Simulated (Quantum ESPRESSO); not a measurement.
LaS: phonons with PBEsol

Crystal: LaS.

```
CELL_PARAMETERS angstrom
0.00000 2.92700 2.92700
2.92700 0.00000 2.92700
2.92700 2.92700 0.00000
ATOMIC_POSITIONS crystal
La 0.00000 0.00000 0.00000
S 0.50000 0.50000 0.50000
```

- Program: Quantum ESPRESSO 7.5
- Task: phonons
- Functional: PBEsol
- Potentials or basis: GBRV 1.5 PBEsol
- Cutoff: 612 eV
- Density cutoff: 4898 eV
- k mesh: 8 × 8 × 8
- Occupations: gaussian, width 0.2 eV
- Spin: no spin polarisation
- Mixing beta: 0.5
- Most SCF iterations: 120
- SCF threshold: 4e-10 Ry

```json
{"Relaxed volume": "24.48 Å³/atom", "Relaxed cell": "a = 4.106 Å, b = 4.106 Å, c = 4.106 Å, α = 60.00°, β = 60.00°, γ = 60.00°", "Space group after relaxing (to 0.05 Å)": "Fm-3m (No. 225)", "Pressure after relaxing": "0.0 GPa", "Band gap on the k mesh": "none (metal or under the smearing width)", "Highest phonon frequency at Γ": "267 cm⁻¹"}
```

Step by step:
| step | energy change (eV) | largest force (eV/Å) | pressure (GPa) | volume (Å³) |
| --- | --- | --- | --- | --- |
| 1 | 0.0000 | 0.0000 | -2.04 | 50.15 |
| 2 | -0.0052 | 0.0000 | -1.18 | 49.63 |
| 3 | -0.0077 | 0.0000 | 0.05 | 48.94 |
| 4 | -0.0077 | 0.0000 | 0.00 | 48.97 |

Final structure:
```
CELL_PARAMETERS angstrom
0.00000 2.90372 2.90372
2.90372 0.00000 2.90372
2.90372 2.90372 0.00000
ATOMIC_POSITIONS crystal
La 0.00000 0.00000 0.00000
S 0.50000 0.50000 0.50000
```

Levels at points of the mesh, in eV from the Fermi level:
```
             k point  band 4  band 5  band 6  band 7  band 8  band 9  band 10  band 11  band 12  band 13
  (0.00, 0.00, 0.00)  -16.44  -13.88   -3.19   -3.19   -3.19    0.19     0.19     0.19     1.19     1.19
 (0.00, 0.00, -0.50)  -16.51  -12.22   -5.80   -4.76   -4.76    1.33     1.80     1.80     2.20     2.20
(0.00, -0.50, -0.50)  -16.75  -13.77   -3.57   -3.22   -3.22   -1.94     2.01     2.03     2.17     2.17
```

Phonon frequencies in cm⁻¹ (negative: imaginary):
```csv
q point,frequencies
"(0.000, 0.000, 0.000)",-10 -10 -10 267 267 267
```

Optical modes at Γ, degenerate ones joined:
```csv
cm⁻¹,components,symmetry,active in
267,3,T1u,IR
```

It took 8.9 min on 1 thread of Arm Neoverse V1, with other jobs on the host, peak memory 0.42 GiB.

Spin-orbit coupling is left out, which matters for the levels of La.
